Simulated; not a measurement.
# TiRh3 (Pm-3m): notebook

The runs below take TiRh3 through single point, with PBEsol.

Program: an electronic-structure code. These are calculated values, not measurements. Logs are shortened: lines on timing, memory, paths and dates and some standing lists are left out, and cuts for length are marked.

### Step 1. The crystal as given

It takes space group Pm-3m (No. 221, cubic). The conventional cell has a = 3.822 Å, b = 3.822 Å, c = 3.822 Å, α = 90.00°, β = 90.00°, γ = 90.00°. Around Rh (site symmetry 4/mmm) lie 8 Rh at 2.70 Å and 4 Ti at 2.70 Å. Ti (site symmetry m-3m) has 12 Rh at 2.70 Å as nearest neighbours.

### Step 2. Single point, PBEsol, 13.12 Å³/atom (volume scaled by 0.94)

The input, input.yaml:

```yaml
crystal:
  lattice:
    - [3.7439781075, 0.0, 0.0]
    - [0.0, 3.7439781075, 0.0]
    - [0.0, 0.0, 3.7439781075]
  atoms:
    - { symbol: Rh, position: [0.5, 0.5, 0.0] }
    - { symbol: Rh, position: [0.5, 0.0, 0.5] }
    - { symbol: Rh, position: [0.0, 0.5, 0.5] }
    - { symbol: Ti, position: [0.0, 0.0, 0.0] }
kpoints:
  mp_grid: { grid: [7, 7, 7] }
scf:
  occupations: { method: fermi_dirac, width: 0.05 }
hamiltonian:
  xc: pbesol
  pseudopotentials: { kind: all_electron, lapw: { basis_error: 0.001 } }
output:
  forces: true
  stress: true
  eigenvalues: true
```

Potentials or basis: all-electron LAPW, scalar-relativistic.

Command:

```sh
dft run input.yaml --threads 2 --pin off --max-ram 8192MiB --backend cpu --events-out ev --progress --plain --runs-dir out
```

Log:

```text
Warning: RAYON_NUM_THREADS=2 ignored (pool sized by the plan → 2); use --threads N
LAPW: plane waves up to 8.670 Å⁻¹, error target 1.0e-3 eV per atom; small_component_spin mean_spin; Ti in spheres of 1.324 Å, 12 of its electrons in bands, Dirac shells []; Rh in spheres of 1.324 Å, 27 of its electrons in bands, Dirac shells [] (how accurate: hamiltonian.pseudopotentials.lapw.basis_error, Limitations)
Engine: dft, aarch64-unknown-linux-gnu
Pseudopotentials: kind: all_electron
Pseudopotential: Rh, LAPW, valence charge 27, lapw/all_electron/scalar/gaussian/Rh, Koelling and Harmon's equation, gaussian nucleus
Pseudopotential: Ti, LAPW, valence charge 12, lapw/all_electron/scalar/gaussian/Ti, Koelling and Harmon's equation, gaussian nucleus
Functional definition: PBEsol
  exchange = pbesol_x
  correlation = pbesol_c
Crystal: 4 atoms, lattice volume = 52.481 Å³
Basis set: ecut = 286.3910706207844 eV, 587 PW (Γ), exchange–correlation at level 2
Bands: 56, of which v1, the nominal top of the filled ones, is band 47 counted from 1 (46 counted from 0)
Symmetry: 48 space group operations
Space group: Pm-3m (ITA 221), of the structure as read, at distance tolerance 3.7e-5 Å
k-points: 20 of 343
Non-local potential: Rh, projectors of the file, none
Non-local potential: Ti, projectors of the file, none
Initial density: superposition of atomic densities (chi_scale 0.1, normalization cell, long waves kept (reshape's long-wave potential 0.00 eV rms))
Initial wavefunctions: plane waves of lowest kinetic energy (no species holds an atomic orbital)
Functional: x = pbesol(κ = 0.804, μ = 0.12345679012345678), c = pbesol(β = 0.046)
iter 1 solved again at ethr=4.78e-3 eV; its pass at ethr=1.00e-1 eV (dr2=4.45e0 eV) is discarded
SCF iter   1: F=—  HF=-413582.345098 eV  |F-HF|=—  |Δ(HF+E_count)|=         —  Δρ=6.99e-2  dr2=4.45e0  ethr=4.78e-3  ⟨swp⟩=2.0  Hψ=7314  notcnv=0
preconditioner: auto → Kerker (q_TF=auto, 3.001 Å⁻¹)  [metal: Δε(μ)=0.054 eV  Ē_g=6.830 eV  σ=0.050 eV  W_gap=0.25  n_scr=26 (ndim 8)  ℏωp=28.5 eV  f_vac=0.000  D(μ)=2.21/eV (n_scr^D=18)]
SCF iter   2: F=—  HF=-413583.464499 eV  |F-HF|=—  |Δ(HF+E_count)|=    1.12e0  Δρ=8.17e-2  dr2=7.31e0  ethr=4.78e-3  ⟨swp⟩=2.5  Hψ=3209  notcnv=0
SCF iter   3: F=—  HF=-413579.801477 eV  |F-HF|=—  |Δ(HF+E_count)|=    3.66e0  Δρ=2.40e-2  dr2=4.90e-1  ethr=4.78e-3  ⟨swp⟩=2.0  Hψ=3200  notcnv=0
SCF iter   4: F=—  HF=-413580.045513 eV  |F-HF|=—  |Δ(HF+E_count)|=   2.44e-1  Δρ=4.40e-2  dr2=2.28e0  ethr=5.27e-4  ⟨swp⟩=2.3  Hψ=3494  notcnv=0  recentre
iter 5 solved again at ethr=1.50e-5 eV; its pass at ethr=5.27e-4 eV (dr2=1.39e-2 eV) is discarded
SCF iter   5: F=—  HF=-413579.573616 eV  |F-HF|=—  |Δ(HF+E_count)|=   4.72e-1  Δρ=5.60e-3  dr2=1.39e-2  ethr=1.50e-5  ⟨swp⟩=2.0  Hψ=5474  notcnv=0
SCF iter   6: F=—  HF=-413579.566001 eV  |F-HF|=—  |Δ(HF+E_count)|=         —  Δρ=3.76e-3  dr2=1.79e-2  ethr=1.50e-5  ⟨swp⟩=2.0  Hψ=3326  notcnv=0
the basis was enlarged: its passes take 1.1 MiB over the memory plan, 2 of 2 planned eigensolver slots
SCF iter   7: F=—  HF=-413579.565028 eV  |F-HF|=—  |Δ(HF+E_count)|=   9.72e-4  Δρ=2.97e-3  dr2=1.10e-2  ethr=1.50e-5  ⟨swp⟩=2.0  Hψ=3295  notcnv=0
SCF iter   8: F=—  HF=-413579.563199 eV  |F-HF|=—  |Δ(HF+E_count)|=   1.83e-3  Δρ=1.47e-3  dr2=2.58e-3  ethr=1.18e-5  ⟨swp⟩=2.0  Hψ=3023  notcnv=0
SCF iter   9: F=—  HF=-413579.562600 eV  |F-HF|=—  |Δ(HF+E_count)|=   6.00e-4  Δρ=2.50e-4  dr2=6.30e-5  ethr=2.78e-6  ⟨swp⟩=2.0  Hψ=3311  notcnv=0
SCF iter  10: F=—  HF=-413579.562584 eV  |F-HF|=—  |Δ(HF+E_count)|=   1.58e-5  Δρ=3.39e-5  dr2=6.98e-7  ethr=6.78e-8  ⟨swp⟩=2.0  Hψ=3311  notcnv=0
SCF iter  11: F=—  HF=-413579.562584 eV  |F-HF|=—  |Δ(HF+E_count)|=   6.77e-7  Δρ=5.85e-5  dr2=4.09e-6  ethr=7.50e-10  ⟨swp⟩=2.0  Hψ=3311  notcnv=0
SCF iter  12: F=-413579.562584 eV  HF=-413579.562584 eV  |F-HF|=1.23e-7  |Δ(HF+E_count)|=   7.20e-7  Δρ=9.74e-6  dr2=9.32e-8  ethr=7.50e-10  ⟨swp⟩=2.0  Hψ=3311  notcnv=0
SCF 1 converged in 12 iterations: F = -413579.562584 eV  dr2 = 9.32e-8
SCF converged after 12 iterations
Free energy (F): -413579.562584 eV
Harris-Foulkes:  -413579.562584 eV  (|F-HF|=1.23e-7)
Internal energy: -413579.532566 eV  (E = F + TS)
E sigma→0 (E₀):  -413579.547575 eV
Entropy (-TS):   -0.030018 eV (-7.504 meV/atom)
Fermi energy:    23.851475 eV
--- Per-component energies (eV) ---
  E_band       = -8385.837978
  E_kinetic    = 430070.378760
  E_xc         = -12273.291899
  E_electrostatic = -831376.619427  (all electrons and nuclei)
  E_smearing   = -0.030018  (= −TS)
  E_closure    = 0.000000  (closes the sum)
  E_atoms      = -413545.439193  (free atoms, spherical and without spin; not in F)
  Σ components = -413579.562584   (vs F -413579.562584, Δ=0.00e0)
  Basis errors (estimates in eV, not in F): energy 1.6e-4 per atom: plane waves 1.3e-4 (9.2e-5 summed), levels above the bands 8.8e-86, relativity 2.3e-8, radial functions 3.3e-5, core shells 5.1e-7; eigenvalues (radial functions only) 1.0e-6; not estimated: angular momenta, meshes, grids; target (lapw.basis_error) 1.0e-3; muffin-tin radii Ti 1.324 Å, Rh 1.324 Å
--- Forces (eV/Å), atoms counted from 1 ---
  atom   1  Rh     0.00000000     0.00000000    -0.00000000
  atom   2  Rh     0.00000000     0.00000000     0.00000000
  atom   3  Rh     0.00000000     0.00000000    -0.00000000
  atom   4  Ti    -0.00000000    -0.00000000    -0.00000000
  max |Σ_I F_I| component: 9.20e-30 eV/Å
--- Stress (GPa, compression-positive) ---
       12.901392       0.000000       0.000000
        0.000000      12.901392       0.000000
        0.000000       0.000000      12.901392
  P = ⅓ Tr σ = 12.9014 GPa (129.014 kbar)
--- Band table (eV; the first three rows and the last of 20) ---
  k-point 0: bands = ["-272.7254", "-272.7254", "-272.7254", "-272.7192", "-272.7192", "-272.7192", "-272.7192", "-272.7192", "-272.7192", "-272.7027", "-272.7027", "-272.7027", "-272.6633", "-272.6633", "-272.6633", "-54.6142", "-54.4738", "-54.4738", "-32.6551", "-22.7728", "-22.7728", "-22.7728", "-22.4109", "-22.4109", "-22.4109", "-22.1832", "-22.1832", "-22.1832", "-9.0244", "-9.0244", "-9.0244", "16.1326", "17.5612", "18.0034", "18.0034", "18.2784", "18.2784", "18.2784", "21.6032", "21.6032", "21.6032", "23.6626", "23.6626", "24.8180", "25.3396", "25.3396", "25.3396", "26.7880", "26.7880", "27.5062", "27.5062", "27.5062", "27.6495", "27.6495", "27.6495", "36.8805"]
  k-point 1: bands = ["-272.7254", "-272.7254", "-272.7254", "-272.7192", "-272.7192", "-272.7192", "-272.7192", "-272.7192", "-272.7192", "-272.7027", "-272.7027", "-272.7027", "-272.6633", "-272.6633", "-272.6633", "-54.6081", "-54.4800", "-54.4738", "-32.6555", "-22.7561", "-22.7561", "-22.7450", "-22.4163", "-22.4163", "-22.4128", "-22.2133", "-22.1950", "-22.1950", "-9.0348", "-9.0269", "-9.0269", "16.4166", "17.7502", "18.1456", "18.2291", "18.3888", "18.4676", "18.4676", "21.4205", "21.7061", "21.7061", "23.4270", "23.7022", "24.4311", "24.4311", "24.5753", "25.3404", "26.2434", "26.6062", "26.6062", "26.6345", "26.9962", "27.4971", "29.2844", "29.2844", "36.6693"]
  k-point 2: bands = ["-272.7254", "-272.7254", "-272.7254", "-272.7192", "-272.7192", "-272.7192", "-272.7192", "-272.7192", "-272.7192", "-272.7027", "-272.7027", "-272.7027", "-272.6633", "-272.6633", "-272.6633", "-54.5914", "-54.4966", "-54.4736", "-32.6566", "-22.7127", "-22.7127", "-22.6666", "-22.4341", "-22.4341", "-22.4171", "-22.2966", "-22.2216", "-22.2216", "-9.0582", "-9.0327", "-9.0327", "17.1922", "18.2453", "18.4975", "18.6939", "18.8358", "19.0219", "19.0219", "20.9575", "21.8876", "21.8876", "22.8263", "23.0123", "23.0123", "23.6890", "23.9971", "24.4558", "25.3420", "25.7753", "25.7753", "26.2801", "26.3161", "27.4787", "31.3265", "31.3265", "36.1928"]
  k-point 19: bands = ["-272.7254", "-272.7254", "-272.7254", "-272.7192", "-272.7192", "-272.7192", "-272.7192", "-272.7192", "-272.7192", "-272.7027", "-272.7027", "-272.7027", "-272.6633", "-272.6633", "-272.6633", "-54.5245", "-54.5176", "-54.5176", "-32.6527", "-22.9288", "-22.7170", "-22.7164", "-22.7164", "-22.2319", "-22.2319", "-22.2205", "-22.2027", "-22.2027", "-9.0456", "-9.0411", "-9.0411", "18.1470", "18.2097", "18.2906", "18.2906", "20.7011", "20.7011", "20.9194", "21.3376", "21.6593", "21.6593", "22.1663", "22.1663", "23.7165", "23.7165", "24.0070", "24.6081", "24.8798", "25.6952", "25.6952", "26.6038", "26.6038", "27.2811", "27.2811", "27.3310", "33.5353"]
```

Run time: 17 s. Hardware: 2 threads of Arm Neoverse V1, shared host; peak memory 0.45 GiB.

Results:

```yaml
Free_energy: -413579.5626 eV
Pressure: 12.9 GPa
Band_gap_on_the_k_mesh: none (metal or under the smearing width)
```

### Step 3. Single point, PBEsol, 13.40 Å³/atom (volume scaled by 0.96)

Changes to input.yaml since step 2:

```diff
@@ -2,5 +2,5 @@
   lattice:
-    - [3.7439781075, 0.0, 0.0]
-    - [0.0, 3.7439781075, 0.0]
-    - [0.0, 0.0, 3.7439781075]
+    - [3.7703450192, 0.0, 0.0]
+    - [0.0, 3.7703450192, 0.0]
+    - [0.0, 0.0, 3.7703450192]
   atoms:
```

Potentials or basis: all-electron LAPW, scalar-relativistic.

Command:

```sh
dft run input.yaml --threads 2 --pin off --max-ram 8192MiB --backend cpu --events-out ev --progress --plain --runs-dir out
```

Run time: 17 s. Hardware: 2 threads of Arm Neoverse V1, shared host; peak memory 0.46 GiB.

Results (log left out):

| Property | Result |
| --- | --- |
| Free energy | -413579.6297 eV |
| Pressure | 6.5 GPa |
| Band gap on the k mesh | none (metal or under the smearing width) |

### Step 4. Single point, PBEsol, 13.68 Å³/atom (volume scaled by 0.98)

Changes to input.yaml since step 3:

```diff
@@ -2,5 +2,5 @@
   lattice:
-    - [3.7703450192, 0.0, 0.0]
-    - [0.0, 3.7703450192, 0.0]
-    - [0.0, 0.0, 3.7703450192]
+    - [3.7963482204, 0.0, 0.0]
+    - [0.0, 3.7963482204, 0.0]
+    - [0.0, 0.0, 3.7963482204]
   atoms:
```

Command:

```sh
dft run input.yaml --threads 2 --pin off --max-ram 8192MiB --backend cpu --events-out ev --progress --plain --runs-dir out
```

Run time: 18 s. Hardware: 2 threads of Arm Neoverse V1, shared host; peak memory 0.46 GiB.

Results (log left out):

| Item | Value |
| --- | --- |
| Free energy | -413579.6548 eV |
| Pressure | 0.8 GPa |
| Band gap on the k mesh | none (metal or under the smearing width) |

### Step 5. Single point, PBEsol, 13.96 Å³/atom

Changes to input.yaml since step 4:

```diff
@@ -2,5 +2,5 @@
   lattice:
-    - [3.7963482204, 0.0, 0.0]
-    - [0.0, 3.7963482204, 0.0]
-    - [0.0, 0.0, 3.7963482204]
+    - [3.822, 0.0, 0.0]
+    - [0.0, 3.822, 0.0]
+    - [0.0, 0.0, 3.822]
   atoms:
```

Command:

```sh
dft run input.yaml --threads 2 --pin off --max-ram 8192MiB --backend cpu --events-out ev --progress --plain --runs-dir out
```

Run time: 17 s. Hardware: 2 threads of Arm Neoverse V1, shared host; peak memory 0.46 GiB.

It converged, with:

```
Free energy            : -413579.6423 eV
Pressure               : -4.3 GPa
Band gap on the k mesh : none (metal or under the smearing width)
```

### Step 6. Single point, PBEsol, 14.24 Å³/atom (volume scaled by 1.02)

Changes to input.yaml since step 5:

```diff
@@ -2,5 +2,5 @@
   lattice:
-    - [3.822, 0.0, 0.0]
-    - [0.0, 3.822, 0.0]
-    - [0.0, 0.0, 3.822]
+    - [3.8473119959, 0.0, 0.0]
+    - [0.0, 3.8473119959, 0.0]
+    - [0.0, 0.0, 3.8473119959]
   atoms:
```

Potentials or basis: all-electron LAPW, scalar-relativistic.

Command:

```sh
dft run input.yaml --threads 2 --pin off --max-ram 8192MiB --backend cpu --events-out ev --progress --plain --runs-dir out
```

It took 17 s on 2 threads of Arm Neoverse V1, shared host; peak memory 0.45 GiB.

Results (log left out):

```yaml
Free_energy: -413579.5966 eV
Pressure: -8.8 GPa
Band_gap_on_the_k_mesh: none (metal or under the smearing width)
```

### Step 7. Single point, PBEsol, 14.52 Å³/atom (volume scaled by 1.04)

Changes to input.yaml since step 6:

```diff
@@ -2,5 +2,5 @@
   lattice:
-    - [3.8473119959, 0.0, 0.0]
-    - [0.0, 3.8473119959, 0.0]
-    - [0.0, 0.0, 3.8473119959]
+    - [3.8722952414, 0.0, 0.0]
+    - [0.0, 3.8722952414, 0.0]
+    - [0.0, 0.0, 3.8722952414]
   atoms:
```

Command:

```sh
dft run input.yaml --threads 2 --pin off --max-ram 8192MiB --backend cpu --events-out ev --progress --plain --runs-dir out
```

Wall time 17 s (2 threads of Arm Neoverse V1, shared host); peak memory 0.45 GiB.

The run converged. Its results:

- Free energy: -413579.5213 eV
- Pressure: -12.8 GPa
- Band gap on the k mesh: none (metal or under the smearing width)

### Step 8. Single point, PBEsol, 14.80 Å³/atom (volume scaled by 1.06)

Changes to input.yaml since step 7:

```diff
@@ -2,5 +2,5 @@
   lattice:
-    - [3.8722952414, 0.0, 0.0]
-    - [0.0, 3.8722952414, 0.0]
-    - [0.0, 0.0, 3.8722952414]
+    - [3.8969602073, 0.0, 0.0]
+    - [0.0, 3.8969602073, 0.0]
+    - [0.0, 0.0, 3.8969602073]
   atoms:
```

Command:

```sh
dft run input.yaml --threads 2 --pin off --max-ram 8192MiB --backend cpu --events-out ev --progress --plain --runs-dir out
```

Run time: 16 s. Hardware: 2 threads of Arm Neoverse V1, shared host; peak memory 0.45 GiB.

It converged, with:

| Quantity | Value |
| --- | --- |
| Free energy | -413579.4197 eV |
| Pressure | -16.3 GPa |
| Band gap on the k mesh | none (metal or under the smearing width) |
